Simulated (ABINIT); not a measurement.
BaO2: single point with LDA

BaO2:

```xyz
3
Lattice="-1.9008 1.9008 3.3893 1.9008 -1.9008 3.3893 1.9008 1.9008 -3.3893" Properties=species:S:1:pos:R:3 pbc="T T T"
Ba    0.0000    0.0000    0.0000
O     0.0000    0.0000    4.1302
O     0.0000    0.0000    2.6484
```

```
Program             : ABINIT 10.8.3 (patched build)
Task                : single point
Functional          : LDA
Potentials or basis : JTH PAW LDA v2.0
Cutoff              : 490 eV
k mesh              : 8 × 8 × 8
Occupations         : fermi-dirac, width 0.05 eV
Spin                : spin-orbit coupling, no magnetisation
```

```json
{
  "Largest force": "0.556 eV/Å",
  "Band gap on the k mesh": "1.94 eV, direct"
}
```

Forces in eV/Å, atoms in the order of the input:
```
Ba   0.000  0.000  0.000
O    0.000  0.000 -0.556
O    0.000  0.000  0.556
```

Levels at points of the mesh, in eV from the valence-band top:
| k point | band 19 | band 20 | band 21 | band 22 | band 23 | band 24 | band 25 | band 26 |
| --- | --- | --- | --- | --- | --- | --- | --- | --- |
| (0.00, 0.00, 0.00) | -1.24 | -1.24 | -1.21 | -1.21 | 3.14 | 3.14 | 4.39 | 4.39 |
| (0.50, 0.00, 0.00) | -0.49 | -0.49 | -0.35 | -0.35 | 2.96 | 2.96 | 4.85 | 4.85 |
| (0.50, 0.50, 0.00) | -2.39 | -2.39 | -0.26 | -0.26 | 4.70 | 4.70 | 6.27 | 6.27 |
| (0.50, 0.50, 0.50) | -0.03 | -0.03 | 0.00 | 0.00 | 1.94 | 1.94 | 4.21 | 4.21 |

Wall time 2.7 min on 1 thread of Intel(R) Xeon(R) Platinum 8488C (Sapphire Rapids), with other jobs on the host, peak memory 0.19 GiB.

Caveat: this set's barium file shifts pressures by 1.5 GPa and gaps by 0.1 eV against other sets; the atomic spheres overlap. A k mesh can miss the band edges.
